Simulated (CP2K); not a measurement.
Runs of CP2K 2026.2 on HgF2. Symmetry: Fm-3m, No. 225, cubic system. Conventional cell: a = 5.540 Å, b = 5.540 Å, c = 5.540 Å, α = 90.00°, β = 90.00°, γ = 90.00°. Hg (site symmetry m-3m) is surrounded by 8 F at 2.40 Å. Around F (site symmetry -43m) lie 4 Hg at 2.40 Å. 

```csv
task,level,potentials or basis,smearing,NGRIDS,points a segment of the path (NPOINTS),bands added on the path,CUTOFF of the grids,gap on the mesh (eV),pressure (GPa)
band structure,r2SCAN,"POTENTIAL_UZH Hg GTH-SCAN-q12, F GTH-SCAN-q7; TZVP-MOLOPT-SCAN-GTH basis",fermi-dirac 0.05 eV,5,10,4,1100 Ry,1.17,1.5
band structure,LDA,"GTH_POTENTIALS Hg GTH-PADE-q12, F GTH-PADE-q7; TZVP-MOLOPT-PBE-GTH basis",fermi-dirac 0.1 eV,5,6,2,750 Ry,0.63,-4.0
band structure,TB-mBJ,"POTENTIAL_UZH Hg GTH-PBE-q12, F GTH-PBE-q7; TZVP-MOLOPT-PBE-GTH basis",fermi-dirac 0.1 eV,4,6,4,1100 Ry,none,-
band structure,PBEsol,"POTENTIAL_UZH Hg GTH-PBE-q12, F GTH-PBE-q7; TZVP-MOLOPT-PBE-GTH basis",fermi-dirac 0.1 eV,4,6,4,750 Ry,(a),(b)
```

Alike in all rows: no spin polarisation; cell as given; k mesh 8 × 8 × 8.

Task: Fill in the values left out.

Result: (a) 0.68; (b) 1.8.

Caveats: spin-orbit coupling is left out, which moves the levels of the heavy elements; the basis of atomic orbitals isn't converged, which shifts pressures, moduli and gaps; the potentials were made for another functional, which shifts forces and pressure (some runs); this is a model potential without an energy functional, so only levels have meaning (some runs).

A k mesh can miss the band edges, and the runs leave out spin-orbit coupling on Hg.

A gap of «none» marks a metal or a gap under the smearing width.

Wall-clock times with 3 atoms in the input: LDA band structure, 38 s; PBEsol band structure, 45 s; r2SCAN band structure, 92 s; TB-mBJ band structure, 2.5 min. They ran on one thread of Arm Neoverse V2. Launch command: `OMP_NUM_THREADS=1 cp2k.psmp -i hgf2_bands.inp -o hgf2_bands.out`. The times give a sense of scale, and aren't a controlled comparison. The hosts were shared with other jobs, which can slow a run.
